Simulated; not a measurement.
# NbC: what symmetry allows forces and stress to be

```xyz
2
Lattice="0.1589 2.1376 2.2582 2.4171 0.0000 2.4171 2.4342 2.3136 -0.0171" Properties=species:S:1:pos:R:3 pbc="T T T"
Nb    0.0304    0.0483   -0.0304
C     2.4747    2.1773    2.3595
```

The calculation used an electronic-structure code, DFT PBE, scalar-relativistic, plane waves, PAW.

Cutoff 420 eV; k points 14×14×14 on the computed 2-atom cell (Γ-centred); Gaussian smearing, width 0.10 eV; no spin polarisation.

This distorted cell has space group Cm, with 2 operations.

Task: Without a calculation: in which directions can each atom feel a force?

Result: A force must be left unchanged by every operation that keeps its atom in place, so it lies in the space that those operations leave fixed. Atoms that the group maps onto each other feel forces of one size.
```
atom site symmetry operations at the site equivalent to atom allowed force (Cartesian)
 Nb1              m                       2                   1  in the plane normal to (0.71, 0.00, 0.71)
  C2              m                       2                   2  in the plane normal to (0.71, 0.00, 0.71)
```

That leaves 4 independent force components of 6, tied by 2 conditions that the forces sum to zero, so 2 remain. A relaxation in this cell that keeps the symmetry moves the atoms in these directions alone.

Task: And the stress tensor?

Result: It must be invariant under the point group, which leaves 4 independent components: xx = zz. Further linear relations between components hold in this frame.

Task: Do the computed values obey this?

Result: Yes. Forces (eV/Å):
```
Nb1 -0.312 -0.987  0.312
C2   0.312  0.987 -0.312
```

Stress (GPa, compression positive, xx yy zz yz xz xy): -23.44 -1.30 -23.44 11.23 -7.43 -11.23. The program imposes the same operations on density, forces and stress, so this confirms the analysis and is no independent test of the calculation.

The PBE single point behind this (2 atoms in its input) needed 38 s of wall time on one thread (processor not recorded). Launch command: `dft run input.yaml --threads 1 --pin off --max-ram 1331MiB --backend cpu --events-out ev --progress --plain --runs-dir out`. The program was a development build.
